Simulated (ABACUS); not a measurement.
The system is Pa.

```
Pa
1.0
    -1.96250    1.96250    1.61900
     1.96250   -1.96250    1.61900
     1.96250    1.96250   -1.61900
Pa
1
Direct
  0.00000 0.00000 0.00000
```

Base run:

| Property | Result |
| --- | --- |
| Program | ABACUS 3.10.1 |
| Functional | PBE |
| Potentials or basis | unnamed-code NC PBE, unnamed-code NC actinides |
| Cutoff | 1129 eV |
| Density cutoff | 4517 eV |
| Basis | plane waves |
| k mesh | 9 × 9 × 9 |
| Occupations | fermi-dirac, width 0.05 eV |
| Spin | no spin polarisation |

Its results: band gap on the k mesh none (metal or under the smearing width); pressure 0.2 GPa.

Task: The run is repeated on the same cell with these changes: functional from PBE to B86bPBE; radial cutoff of the potentials (pseudo_rcut) from 7 bohr to 10 bohr. What comes out?

Result: Band gap on the k mesh none (metal or under the smearing width); pressure 1.3 GPa.

Caveats: spin-orbit coupling is left out, which moves the levels of the heavy elements; the potentials were made for another functional, which shifts forces and pressure (some runs).

Wall time of the runs: PBE band structure, 16 s; B86bPBE band structure, 17 s. They ran on 4 MPI ranks of Intel Xeon Platinum 8488C (Sapphire Rapids). The times give a sense of scale, and aren't a controlled comparison. The hosts were shared with other jobs, which can slow a run.
